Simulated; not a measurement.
Runs of the program on ZnGeAs2. The structure is tetragonal, space group P-4m2 (No. 115). Conventional cell: a = 4.046 Å, b = 4.046 Å, c = 5.752 Å, α = 90.00°, β = 90.00°, γ = 90.00°. Around As (site symmetry 2mm) lie 2 Zn at 2.46 Å and 2 Ge at 2.51 Å. Around Ge (site symmetry -4m2) lie 4 As at 2.51 Å. Around Zn (site symmetry -4m2) lie 4 As at 2.46 Å. Measurements of this composition are mostly on another form, of space group No. 122.

```tsv
level	cutoff (eV)	gap on the mesh (eV)	pressure (GPa)	relaxed volume (Å³/atom)
PBEsol	420	none	0.0	22.38
BLYP	420	none	0.0	(a)
LDA	420	none	0.0	21.72
r2SCAN	500	none	0.0	22.53
```

Alike in all rows: task relaxation of cell and atoms; potentials or basis built-in PAW; no spin polarisation; cell relaxed; k mesh 7 × 7 × 5; smearing fermi-dirac 0.05 eV.

Question: Fill in the values left out.

Answer: (a) 25.02.

Caveats: the plane-wave basis is chosen anew once the cell has moved, so the energies of steps on either side of that aren't comparable; the PAW data sets come from PBE, with cores solved anew for the run's functional, which leaves a small shift of forces and pressure; the potentials were made for another functional, which shifts forces and pressure (some runs).

A k mesh can miss the band edges, and the runs leave out spin-orbit coupling on As, Ge.

A gap of «none» marks a metal or a gap under the smearing width.

Not every run made on this cell is shown here.

Wall-clock times with 4 atoms in the input: PBEsol cell relaxation, 30 s; LDA cell relaxation, 30 s; BLYP cell relaxation, 32 s; r2SCAN cell relaxation, 69 s. They ran on 2 threads of Arm Neoverse V2. Launch command: `dft run input.yaml --threads 2 --pin off --max-ram 5632MiB --backend cpu --events-out ev --progress --plain --runs-dir out`. This isn't a like-for-like benchmark. The hosts were shared, and the program was a development build.
